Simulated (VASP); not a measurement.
The system is BiClO.

```
CELL_PARAMETERS angstrom
3.88551 0.00000 0.00000
0.00000 3.88551 0.00000
0.00000 0.00000 7.34890
ATOMIC_POSITIONS crystal
Bi 0.00000 0.50000 0.67096
Bi 0.50000 0.00000 0.32904
Cl 0.50000 0.00000 0.85280
Cl 0.00000 0.50000 0.14720
O 0.50000 0.50000 0.50000
O 0.00000 0.00000 0.50000
```

| Item | Value |
| --- | --- |
| Program | VASP 6.6.1 |
| Task | relaxation of cell and atoms |
| Functional | PBE |
| Dispersion | D3 |
| Potentials or basis | VASP PAW PBE potentials, release 64 (Bi_d, Cl, O) |
| Cutoff | 600 eV |
| k mesh | 7 × 7 × 4 |
| Occupations | fermi-dirac, width 0.05 eV |
| Spin | no spin polarisation |

At the start: pressure 2.7 GPa; volume 18.49 Å³/atom.

Task: Where does the relaxation end?

Result: Over 16 steps the energy falls by 4.8 meV/atom and the volume is 19.12 Å³/atom (+3.4 %); space group P4/nmm (No. 129, to 0.05 Å).

Step by step:
| step | energy change (eV) | largest force (eV/Å) | pressure (GPa) | volume (Å³) |
| --- | --- | --- | --- | --- |
| 1 | 0.0000 | 0.4044 | 2.74 | 110.95 |
| 2 | -0.0047 | 0.4694 | -2.13 | 116.11 |
| 3 | -0.0263 | 0.0670 | 0.08 | 113.61 |
| 4 | -0.0263 | 0.0563 | 0.11 | 113.55 |
| 5 | -0.0267 | 0.0296 | 0.10 | 113.71 |
| 6 | -0.0270 | 0.0346 | 0.07 | 113.86 |
| 7 | -0.0271 | 0.0462 | -0.01 | 114.16 |
| 8 | -0.0274 | 0.0416 | -0.04 | 114.28 |
| 9 | -0.0280 | 0.0366 | -0.15 | 114.63 |
| 10 | -0.0280 | 0.0262 | -0.34 | 115.34 |
| 11 | -0.0282 | 0.0312 | -0.24 | 114.96 |
| 12 | -0.0285 | 0.0264 | 0.03 | 114.75 |
| 13 | -0.0285 | 0.0192 | 0.02 | 114.76 |
| 14 | -0.0285 | 0.0266 | 0.01 | 114.75 |
| 15 | -0.0285 | 0.0147 | 0.01 | 114.75 |
| 16 | -0.0285 | 0.0080 | 0.00 | 114.74 |

Final structure:
```xyz
6
Lattice="3.9110 0.0000 0.0000 0.0000 3.9110 0.0000 0.0000 0.0000 7.5014" Properties=species:S:1:pos:R:3 pbc="T T T"
Bi    0.0000    1.9555    5.0270
Bi    1.9555    3.9110    2.4744
Cl    1.9555    0.0000    6.3750
Cl    0.0000    1.9555    1.1264
O     1.9555    1.9555    3.7507
O     0.0000    0.0000    3.7507
```

The cell as given is a measured one (18.49 Å³/atom); PBE+D3 puts the equilibrium volume +3.4 % from it, thermal expansion not counted.

Run time: the PBE+D3 cell relaxation behind this (6 atoms in its input) took 9.2 min of wall time on one MPI rank of Intel Xeon Platinum 8488C (Sapphire Rapids). Launch command: `mpirun -np 1 vasp_std > vasp.out`. The host was shared with other jobs.
